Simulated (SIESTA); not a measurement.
Crystal: ZrO2.

```
Zr O
1.0
     5.14870    0.00000    0.00000
     0.00000    5.20230    0.00000
    -0.84776    0.00000    5.25516
Zr O
4 8
Direct
  0.27620 0.46030 0.70900
  0.72380 0.96030 0.79100
  0.72380 0.53970 0.29100
  0.27620 0.03970 0.20900
  0.06940 0.16850 0.84630
  0.93060 0.66850 0.65370
  0.93060 0.83150 0.15370
  0.06940 0.33150 0.34630
  0.44900 0.74410 0.97920
  0.55100 0.24410 0.52080
  0.55100 0.25590 0.02080
  0.44900 0.75590 0.47920
```

Base run:

```yaml
Program: SIESTA 5.4.2
Functional: PBE
Potentials_or_basis: PseudoDojo 0.4 standard (PBE files)
Basis: DZ (energy shift 0.01 Ry)
Grid_cutoff: 800 Ry
Energy_shift: 0.01 Ry
k_mesh: 5 × 5 × 5
Occupations: fermi-dirac, width 0.05 eV
Spin: no spin polarisation
```

Its results: band gap on the k mesh 3.38 eV, indirect (least direct gap 3.46 eV); pressure 3.2 GPa; largest force 0.421 eV/Å.

Q: The run is repeated on the same cell with these changes: basis from DZ (energy shift 0.01 Ry) to TZP (energy shift 0.01 Ry). What comes out?

A: Band gap on the k mesh 3.47 eV, indirect (least direct gap 3.54 eV); pressure 5.5 GPa; largest force 0.285 eV/Å.

Caveats: semicore shells carry a single zeta, which can move pressures by several GPa and volumes by a few percent; the basis of atomic orbitals isn't converged, which shifts pressures, moduli and gaps; the basis has no polarisation orbitals (some runs).

Time and hardware: of two timed runs behind this (PBE band structure; inputs of 12 atoms), the shorter needed 51 s of wall time and the longer 3 min, on one thread of Intel Xeon 6975P-C (Granite Rapids). Launch command of the longer: `siesta < ZrO2.fdf > ZrO2.out 2>&1`. The hosts were shared with other jobs, which can slow a run.
